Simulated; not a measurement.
# MnRh: energy and pressure over a range of volumes

An exercise on one series of results from a longer session: the logs are not shown, and one member is left open.

Method: DFT PBE, scalar-relativistic.

1 further run of the same task is left out (it didn't finish).

**Starting point**

The structure is tetragonal, space group P4/mmm (No. 123). The conventional cell has a = 2.779 Å, b = 2.779 Å, c = 3.560 Å, α = 90.00°, β = 90.00°, γ = 90.00°. Around Mn (site symmetry 4/mmm) lie 8 Rh at 2.65 Å and 4 Mn at 2.78 Å. Rh (site symmetry 4/mmm) has 8 Mn at 2.65 Å and 4 Rh at 2.78 Å as nearest neighbours.

As a file:

```cif
data_structure
_symmetry_space_group_name_H-M 'P4/mmm'
_symmetry_Int_Tables_number 123
_cell_length_a 2.7789
_cell_length_b 2.7789
_cell_length_c 3.5600
_cell_angle_alpha 90.000
_cell_angle_beta 90.000
_cell_angle_gamma 90.000
_cell_volume 27.49
loop_
_atom_site_label
_atom_site_type_symbol
_atom_site_symmetry_multiplicity
_atom_site_Wyckoff_symbol
_atom_site_fract_x
_atom_site_fract_y
_atom_site_fract_z
_atom_site_occupancy
Mn1 Mn 1 a 0.00000 0.00000 0.00000 1
Rh1 Rh 1 d 0.50000 0.50000 0.50000 1
```

The file gives the conventional cell by its symmetry; the runs use the cell typed in the input.

The structure is an experimental refinement, used without relaxation.

Atoms are numbered in the order of the input: Mn1, Rh2.

Set-up of the first run:

File input.yaml:

```yaml
crystal:
  lattice:
    - [2.7226834565, 0.0, 0.0]
    - [0.0, 2.7226834565, 0.0]
    - [0.0, 0.0, 3.4879447577]
  atoms:
    - { symbol: Mn, position: [0.0, 0.0, 0.0], spin: 4.0 }
    - { symbol: Rh, position: [0.5, 0.5, 0.5] }
magnetization:
  spin_polarized: true
kpoints:
  mp_grid: { grid: [13, 13, 10] }
scf:
  occupations: { method: fermi_dirac, width: 0.03 }
hamiltonian:
  xc: pbe
  pseudopotentials: { kind: all_electron, lapw: { basis_error: 0.0005 } }
output:
  forces: true
  stress: true
  eigenvalues: true
```

On the command line:

```console
$ dft run input.yaml --threads 1 --pin off --max-ram 3072MiB --backend cpu --events-out ev --progress --plain --runs-dir out
```

Steps of the session up to this table: Volume × 0.9405, LAPW; Volume × 0.9405, PAW; Volume × 0.9405, crystal datasets; Volume × 0.97, LAPW; Volume × 0.97, PAW; Volume × 1.03, LAPW; Volume × 1.03, PAW; Volume × 1.06, LAPW; Volume × 1.06, PAW; Volume × 1.06, crystal datasets.

One table of the session follows, with a row left open; its other results are not shown here.

```
          method  volume (Å³/atom)  moment Mn1 (μB)  moment Rh2 (μB)
            LAPW            12.928             2.96             0.06
            LAPW            13.334             3.13             0.06
            LAPW            13.746             3.29             0.07
            LAPW            14.158             3.41             0.08
            LAPW            14.571             3.52             0.07
             PAW            12.928             2.90             0.07
             PAW            13.334                ?                ?
             PAW            13.746             3.23             0.09
             PAW            14.158             3.35             0.09
             PAW            14.571             3.45             0.09
crystal datasets            12.928             2.90             0.07
crystal datasets            13.746             3.23             0.09
crystal datasets            14.571             3.45             0.09
```

**Question.** Estimate the row for PAW, 13.334.

As computed: moment Mn1 (μB): 3.07; moment Rh2 (μB): 0.08. In the column «moment Mn1 (μB)» it lies between LAPW, 12.928 (2.96) and LAPW, 13.334 (3.13).

Caveats from the session: Other magnetic orders may lie lower; this is the state that the run reached. Warnings in the runs' records: gradients without spin orbit, crystal datasets made.

Timing: 13 timed runs behind this (inputs of 2 atoms) needed 18 s to 3.6 min of wall time each (median 77 s), on one thread of Intel Xeon Platinum 8559C (Emerald Rapids). The hosts were shared with other jobs. The program was a development build.
